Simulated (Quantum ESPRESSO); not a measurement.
**CuPd (Skaergaardite) under changes of volume**

One of the cells (13.339 Å³/atom); the others are scaled copies at fixed shape and fractional positions:

```
CELL_PARAMETERS angstrom
2.98800 0.00000 0.00000
0.00000 2.98800 0.00000
0.00000 0.00000 2.98800
ATOMIC_POSITIONS crystal
Pd 0.50000 0.50000 0.50000
Cu 0.00000 0.00000 0.00000
```

* Program: Quantum ESPRESSO 7.5
* Functional: LDA
* Potentials or basis: GBRV 1.5 LDA
* Cutoff: 762 eV
* Density cutoff: 6095 eV
* k mesh: 9 × 9 × 9
* Occupations: fermi-dirac, width 0.05 eV
* Spin: no spin polarisation

| volume (Å³/atom) | energy over the lowest point (meV/atom) | pressure (GPa) |
| --- | --- | --- |
| 12.538 | 0.00 | 1.2 |
| 12.805 | ? | ? |
| 13.072 | 9.21 | -6.9 |
| 13.339 | 22.98 | -10.2 |
| 13.605 | 41.95 | -13.1 |
| 13.872 | 65.43 | -15.5 |
| 14.139 | 92.70 | -17.7 |

**Question.** What does the run at 12.805 Å³/atom give?

**Answer.** Energy over the lowest point 1.25 meV/atom; pressure -3.1 GPa.

Worked out: A Birch-Murnaghan fit of order 3 (a polynomial in V^(-2/3)) to the other rows has its minimum at 12.63 Å³/atom with B0 = V·E''(V) = 210 GPa and B' = 5.5. It gives 1.21 meV/atom at 12.805 Å³/atom, against the run's 1.25, and -dE/dV = -2.8 GPa, against -3.1.

Energies are extrapolated to zero smearing.

Run times: 7 timed runs behind this (LDA single point; inputs of 2 atoms) took 12 s of wall time each, on 2 MPI ranks of Arm Neoverse V2. Launch command: `OMP_NUM_THREADS=1 mpirun -n 2 pw.x -nk 2 -in pw.in > pw.out`. The hosts were shared with other jobs, which can slow a run.
